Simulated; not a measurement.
Crystal: MnIr.

```
Ir Mn
1.0
     1.32460    0.76476    4.23986
    -1.32460    0.76476    4.23986
     0.00000   -1.52951    4.23986
Ir Mn
1 1
Cartesian
  0.0000 0.0000 0.0000
  0.0000 0.0000 6.3598
```

The cell comes from a database or a generator and needn't be the stable form of this composition.

Base run:

```yaml
Program: an electronic-structure code
Functional: PBEsol
Potentials_or_basis: all-electron LAPW, scalar-relativistic
Cutoff: 300 eV (chosen from the basis error)
Basis_error_allowed: 0.001 eV/atom
k_mesh: 12 × 12 × 12
Occupations: fermi-dirac, width 0.05 eV
Spin: collinear spin, ferromagnetic start
Starting_moments: "[0.6, 4.0] μB"
Hubbard_terms: Ir d U = 2 eV, Mn d U = 2 eV
```

Its results: band gap on the k mesh none (metal or under the smearing width); pressure 23.6 GPa; net moment 3.65 μB per cell; site moments Ir +0.01; Mn +3.59 μB.

The run is repeated on the same cell with these changes: hubbard terms from Ir d U = 2 eV, Mn d U = 2 eV to Ir d U = 4 eV, Mn d U = 4 eV. What comes out?

Band gap on the k mesh none (metal or under the smearing width); pressure 39.2 GPa; net moment 4.52 μB per cell; site moments Ir +0.27; Mn +4.16 μB.

Caveats: the magnetic state may not be the lowest; U is the effective U less J, on atomic orbitals that reach past the spheres; the U is typed as a test and isn't derived for this compound; the pressure on the cell as given is tens of GPa (some runs).

Timing: of two timed runs behind this (inputs of 2 atoms), the shorter needed 8.1 min of wall time and the longer 15 min, on 2 threads of Arm Neoverse V1. Launch command: `dft run input.yaml --threads 2 --pin off --max-ram 6144MiB --backend cpu --events-out ev --progress --plain --runs-dir out`. The hosts were shared, and the program was a development build.
